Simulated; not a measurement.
## Energy and pressure of TlCrTe$_{2}$ against volume, without spin

These are results of DFT PBE, scalar-relativistic, plane waves, PAW, not measurements.

```
Cr Tl Te
1.0
     4.10983    0.00000    0.00000
    -2.05492    3.55922    0.00000
     0.00000    0.00000    7.94888
Cr Tl Te
1 1 2
Direct
  0.00000 0.00000 0.50000
  0.00000 0.00000 0.00000
  0.66667 0.33333 0.68330
  0.33333 0.66667 0.31670
```

```
plane-wave cutoff : 420 eV
Γ-centred k-mesh  : 12×12×6
occupation rule   : Gaussian smearing, 0.1 eV
spin treatment    : unpolarised
```

The cell is scaled evenly at fixed fractional positions, V₀ being the volume of the cell shown; start: no spin polarisation. Energies are extrapolated to zero smearing. A spin-polarised state can lie lower, at larger volumes above all.

| V/V₀ | E above lowest (meV/atom) | P (GPa) |
| --- | --- | --- |
| 0.800 | 99.7 | 10.6 |
| 0.860 | 21.4 | 4.3 |
| 0.920 | 0.0 | 0.0 |
| 0.960 | 8.3 | -2.1 |
| 1.000 | 30.1 | -3.7 |
| 1.040 | 62.4 | -5.0 |
| 1.100 | 125.5 | -6.4 |
| 1.180 | 228.5 | -7.6 |

Cost: 8 runs of about 1.5 core-minutes in all, on Intel Xeon Platinum 8581C (Emerald Rapids) (shared hosts).